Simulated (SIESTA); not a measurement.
Crystal: BaBrF.

```xyz
6
Lattice="4.5080 0.0000 0.0000 0.0000 4.5080 0.0000 0.0000 0.0000 7.4410" Properties=species:S:1:pos:R:3 pbc="T T T"
Ba    0.0000    2.2540    6.0190
Ba    2.2540    0.0000    1.4220
Br    0.0000    2.2540    2.6066
Br    2.2540    0.0000    4.8344
F     2.2540    2.2540    0.0000
F     0.0000    0.0000    0.0000
```

Base run:

* Program: SIESTA 5.4.2
* Functional: vdW-DF-cx
* Potentials or basis: PseudoDojo 0.4 standard (PBE files)
* Basis: DZP (energy shift 0.003 Ry; two zetas on semicore shells; d shell added on Ba)
* Grid cutoff: 800 Ry
* Energy shift: 0.003 Ry
* k mesh: 6 × 6 × 4
* Occupations: fermi-dirac, width 0.05 eV
* Spin: no spin polarisation

Its results: band gap on the k mesh 5.15 eV, direct; pressure -0.2 GPa; largest force 0.066 eV/Å.

Question: The run is repeated on the same cell with these changes: functional from vdW-DF-cx to LDA; potentials or basis from PseudoDojo 0.4 standard (PBE files) to PseudoDojo 0.4 standard (LDA files). What comes out?

Answer: Band gap on the k mesh 4.99 eV, direct; pressure -3.0 GPa; largest force 0.151 eV/Å.

Caveats: this set's barium file shifts pressures by up to 1 GPa against other sets; spin-orbit coupling is left out, which moves the levels of the heavy elements; the basis of atomic orbitals isn't converged, which shifts pressures, moduli and gaps; the potentials were made for another functional, which shifts forces and pressure (some runs).

Wall time of the runs with 6 atoms in the input: LDA band structure, 72 s on one thread of Intel Xeon 6975P-C (Granite Rapids); vdW-DF-cx band structure, 4.3 min on one thread of AMD EPYC 7R43 (Zen 3). Launch command of the longer: `siesta < BaBrF.fdf > BaBrF.out 2>&1`. Each time covers all that its run computed. The hosts were shared with other jobs.
